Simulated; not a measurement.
## Calculated with an electronic-structure code: ZrS, vacancy hop by nudged elastic band

Launch command:

```bash
dft run input.yaml --threads 4 --pin off --max-ram 8192MiB --backend cpu --events-out ev --progress --plain --runs-dir out
```

The input file (plane waves):

```yaml
crystal:
  lattice:
    - [0.0, 5.2601, 5.2601]
    - [5.2601, 0.0, 5.2601]
    - [5.2601, 5.2601, 0.0]
  atoms:
    - { symbol: Zr, position: [0.00482446, 0.00171597, -0.00270397] }
    - { symbol: S, position: [0.24649063, 0.25246969, 0.24778002] }
    - { symbol: Zr, position: [0.00359495, -0.00249668, 0.4986917] }
    - { symbol: S, position: [0.25189639, 0.25216626, 0.74738449] }
    - { symbol: Zr, position: [0.00174024, 0.49763497, -0.00473403] }
    - { symbol: S, position: [0.24694547, 0.74874572, 0.25232194] }
    - { symbol: Zr, position: [0.0066766, 0.50196934, 0.4980139] }
    - { symbol: S, position: [0.25020438, 0.74909784, 0.74960554] }
    - { symbol: Zr, position: [0.50098425, 1.667e-05, 0.00169374] }
    - { symbol: S, position: [0.74888233, 0.24891964, 0.25611227] }
    - { symbol: Zr, position: [0.49646002, -0.00384162, 0.50377015] }
    - { symbol: S, position: [0.75451989, 0.24906989, 0.74964828] }
    - { symbol: Zr, position: [0.4935421, 0.49680147, 0.00096936] }
    - { symbol: Zr, position: [0.49973956, 0.49821706, 0.50613202] }
    - { symbol: S, position: [0.74558939, 0.75623479, 0.7485122] }
kpoints:
  mp_grid: { grid: [2, 2, 2] }
magnetization:
  spin_polarized: false
scf:
  occupations: { method: cold, width: 0.15 }
hamiltonian:
  pseudopotentials: { kind: paw }
  xc: pbe
basis:
  ecutwfc: 420
neb:
  images: 3
  relax_end_points: true
  climbing: true
  f_tol: 0.1
  max_iterations: 40
  order_check: false
  final_atoms:
    - { symbol: Zr, position: [0.00482446, 0.00171597, -0.00270397] }
    - { symbol: S, position: [0.24649063, 0.25246969, 0.24778002] }
    - { symbol: Zr, position: [0.00359495, -0.00249668, 0.4986917] }
    - { symbol: S, position: [0.25189639, 0.25216626, 0.74738449] }
    - { symbol: Zr, position: [0.00174024, 0.49763497, -0.00473403] }
    - { symbol: S, position: [0.24694547, 0.74874572, 0.25232194] }
    - { symbol: Zr, position: [0.0066766, 0.50196934, 0.4980139] }
    - { symbol: S, position: [-0.24414268, 0.7452831, 1.2504264] }
    - { symbol: Zr, position: [0.50098425, 1.667e-05, 0.00169374] }
    - { symbol: S, position: [0.74888233, 0.24891964, 0.25611227] }
    - { symbol: Zr, position: [0.49646002, -0.00384162, 0.50377015] }
    - { symbol: S, position: [0.75451989, 0.24906989, 0.74964828] }
    - { symbol: Zr, position: [0.4935421, 0.49680147, 0.00096936] }
    - { symbol: Zr, position: [0.49973956, 0.49821706, 0.50613202] }
    - { symbol: S, position: [0.74558939, 0.75623479, 0.7485122] }
```

Origin of the cell: a database entry, scaled a little.

The cell is 2×2×2 cells of ZrS with one S taken out; atom 8 (S) hops into the empty site, 3.70 Å away before the end points are relaxed. All atoms were shaken by about 0.02 Å first.

Output (shortened):

```
SCF iter   1: F=—  HF=-39804.967644 eV  Δρ=6.60e-3  dr2=5.42e-1
SCF iter   2: F=—  HF=-39804.892251 eV  S|Δr|=    0.00e0  Δρ=2.84e-3  dr2=8.93e-2
SCF iter   3: F=—  HF=-39804.879580 eV  S|Δr|=    0.00e0  Δρ=7.68e-4  dr2=2.36e-3
SCF iter   4: F=—  HF=-39804.879440 eV  S|Δr|=    0.00e0  Δρ=2.36e-4  dr2=4.35e-4
SCF iter   5: F=—  HF=-39804.879382 eV  S|Δr|=    0.00e0  Δρ=4.65e-5  dr2=6.73e-6
SCF iter   6: F=—  HF=-39804.879391 eV  S|Δr|=    0.00e0  Δρ=8.56e-6  dr2=2.58e-7
SCF iter   7: F=-39804.879391 eV  HF=-39804.879391 eV  S|Δr|=    0.00e0  Δρ=2.04e-6  dr2=1.98e-8
NEB iter   1: max|band force component| = 1.161e1 eV/Å  barrier→ = 8.0973 eV  barrier← = 8.0800 eV  Δτ_max = 0.2000 Å  (40 SCF iters)
NEB iter   2: max|band force component| = 4.021e0 eV/Å  barrier→ = 4.2224 eV  barrier← = 4.2051 eV  Δτ_max = 0.1903 Å  (24 SCF iters)
NEB iter   3: max|band force component| = 1.725e0 eV/Å  barrier→ = 2.8721 eV  barrier← = 2.8548 eV  Δτ_max = 0.2000 Å  (26 SCF iters)
NEB iter   4: max|band force component| = 6.636e-1 eV/Å  barrier→ = 2.7467 eV  barrier← = 2.7294 eV  Δτ_max = 0.1143 Å  (27 SCF iters)
NEB iter   5: max|band force component| = 2.604e-1 eV/Å  barrier→ = 2.5047 eV  barrier← = 2.4874 eV  CI = image 2  Δτ_max = 0.0500 Å  (27 SCF iters)
NEB iter   6: max|band force component| = 1.821e-1 eV/Å  barrier→ = 2.4870 eV  barrier← = 2.4698 eV  CI = image 2  Δτ_max = 0.0863 Å  (24 SCF iters)
NEB iter   7: max|band force component| = 1.444e-1 eV/Å  barrier→ = 2.4865 eV  barrier← = 2.4693 eV  CI = image 2  Δτ_max = 0.0725 Å  (26 SCF iters)
NEB iter   8: max|band force component| = 1.239e-1 eV/Å  barrier→ = 2.4884 eV  barrier← = 2.4712 eV  CI = image 2  Δτ_max = 0.0255 Å  (23 SCF iters)
NEB iter   9: max|band force component| = 7.848e-2 eV/Å  barrier→ = 2.4821 eV  barrier← = 2.4649 eV  CI = image 2  Δτ_max = 0.0192 Å  (22 SCF iters)
NEB iter  10: max|band force component| = 4.893e-2 eV/Å  barrier→ = 2.4789 eV  barrier← = 2.4617 eV  CI = image 2  Δτ_max = 0.0000 Å  (7 SCF iters)
--- NEB band (5 images, 10 band iterations, 246 SCF iterations, 269 more in tests of the images' electronic states and relaxations of end points) ---
  forward barrier  = 2.478935 eV
  backward barrier = 2.461675 eV
  lagrangian_above_aufbau_ev (what the smearing adds, to first order; not taken off the barriers): saddle image -0.006883 eV, end points -0.006515 and +0.004510 eV
  climbing image's point = of an order that was not read
  energies are F+E_penalty+E_count in eV, relative to image 0
  image     s (Å)  Δ vs image 0  max|band force component| (eV/Å)
      0    0.0000      0.000000                                 —
      1    1.1546      0.857472                          4.707e-2
  *   2    2.3107      2.478935                          3.276e-2
      3    3.5844      0.696753                          4.893e-2
      4    4.8468      0.017260                                 —
```

The converged band:

```json
{"image": "0", "path over all atoms (Å)": "0.00", "ΔF (eV)": "0.000", "S x": "8.06", "y": "5.41", "z (Å)": "5.28"}
{"image": "1", "path over all atoms (Å)": "1.15", "ΔF (eV)": "0.857", "S x": "8.45", "y": "5.41", "z (Å)": "4.71"}
{"image": "2", "path over all atoms (Å)": "2.31", "ΔF (eV)": "2.479", "S x": "9.19", "y": "5.79", "z (Å)": "3.97"}
{"image": "3", "path over all atoms (Å)": "3.58", "ΔF (eV)": "0.697", "S x": "10.00", "y": "5.40", "z (Å)": "3.13"}
{"image": "4", "path over all atoms (Å)": "4.85", "ΔF (eV)": "0.017", "S x": "10.34", "y": "5.39", "z (Å)": "2.60"}
```

Relaxed start, forces in eV/Å:

```xyz
15
Lattice="0.000 5.260 5.260 5.260 0.000 5.260 5.260 5.260 0.000" Properties=species:S:1:pos:R:3:forces:R:3 pbc="T T T" image=0
Zr    0.203   -0.155   -0.041   -0.007    0.008    0.001
S     2.802    2.681    2.627    0.002   -0.004    0.004
Zr    2.370    2.828   -0.009    0.001   -0.007   -0.001
S     5.239    5.196    2.630   -0.001    0.007    0.002
Zr    2.649    0.010    2.630    0.001    0.000   -0.001
S     5.045    2.512    5.262    0.000   -0.001   -0.004
Zr    5.439    2.477    2.632   -0.003    0.003    0.000
S     8.062    5.410    5.284   -0.002    0.004    0.000
Zr    0.215    2.598    2.632   -0.006    0.005   -0.003
S     2.801    5.409    5.235    0.000    0.005   -0.001
Zr    2.116    5.315    2.630   -0.001   -0.006   -0.002
S     5.044    7.772    5.260    0.003   -0.005    0.000
Zr    2.368    2.828    5.264    0.010   -0.013    0.004
Zr    5.464    5.106    5.300   -0.002    0.003    0.001
S     8.044    7.902    7.888    0.004    0.001    0.000
```

Highest image (2), forces in eV/Å:

```xyz
15
Lattice="0.000 5.260 5.260 5.260 0.000 5.260 5.260 5.260 0.000" Properties=species:S:1:pos:R:3:forces:R:3 pbc="T T T" image=2
Zr    0.401   -0.052    0.168   -0.009   -0.029    0.005
S     2.731    2.725    2.367   -0.008    0.014   -0.006
Zr    2.413    2.542   -0.217    0.001    0.006   -0.002
S     4.999    5.179    2.660   -0.019   -0.011   -0.005
Zr    2.245   -0.075    2.446    0.021   -0.014    0.023
S     5.158    2.730    5.524    0.001    0.015    0.006
Zr    5.367    2.454    2.893    0.006    0.009   -0.016
S     9.188    5.790    3.965   -0.011   -0.007   -0.008
Zr    0.213    2.581    2.848   -0.002   -0.021   -0.014
S     2.911    5.168    5.222    0.000   -0.009    0.004
Zr    2.385    5.305    2.600    0.007    0.020   -0.004
S     5.124    7.895    5.428   -0.008   -0.003    0.007
Zr    2.511    2.467    5.006    0.001    0.033    0.009
Zr    5.502    5.319    5.281    0.016    0.001    0.000
S     8.018    7.878    7.721    0.003   -0.004   -0.001
```

Relaxed end, forces in eV/Å:

```xyz
15
Lattice="0.000 5.260 5.260 5.260 0.000 5.260 5.260 5.260 0.000" Properties=species:S:1:pos:R:3:forces:R:3 pbc="T T T" image=4
Zr    0.031    0.017   -0.003    0.007    0.005    0.003
S     2.877    2.530    2.712    0.011    0.004   -0.006
Zr    2.411    2.610    0.127   -0.002   -0.002    0.004
S     5.077    5.393    2.629   -0.005   -0.006    0.002
Zr    2.425   -0.130    2.720    0.002    0.003    0.000
S     5.071    2.671    5.159   -0.010   -0.004    0.003
Zr    5.517    2.807    2.496   -0.008    0.007   -0.001
S    10.335    5.386    2.601   -0.005   -0.009   -0.001
Zr    0.280    2.796    2.494   -0.003    0.002   -0.013
S     2.689    5.203    5.303    0.002   -0.004    0.000
Zr    2.416    5.118    2.636   -0.001   -0.001    0.000
S     5.081    7.912    5.157   -0.004   -0.004    0.003
Zr    2.432    2.502    5.366    0.007   -0.001    0.004
Zr    5.703    5.313    5.236   -0.003    0.008    0.004
S     8.129    7.795    7.972    0.011    0.002   -0.002
```

Barrier of this path: 2.48 eV forwards, 2.46 eV backwards, after 10 band iterations.

Caveats: no moments, though an odd count or open d shells may carry them; the k mesh is coarse if the cell is a metal; a small cell with a neutral vacancy and no spin, whose shape can make like sites unlike; the cell is held at a rescaled volume, and strain moves barriers; the hop was drawn among near neighbours and need not be the easiest path; few images and a loose tolerance, and neither the top nor the ends were tested for their order.

The run took 110 s on 4 threads of Intel(R) Xeon(R) 6975P-C (Granite Rapids), on a shared host, peak memory 1.6 GiB, from the program's own first density.
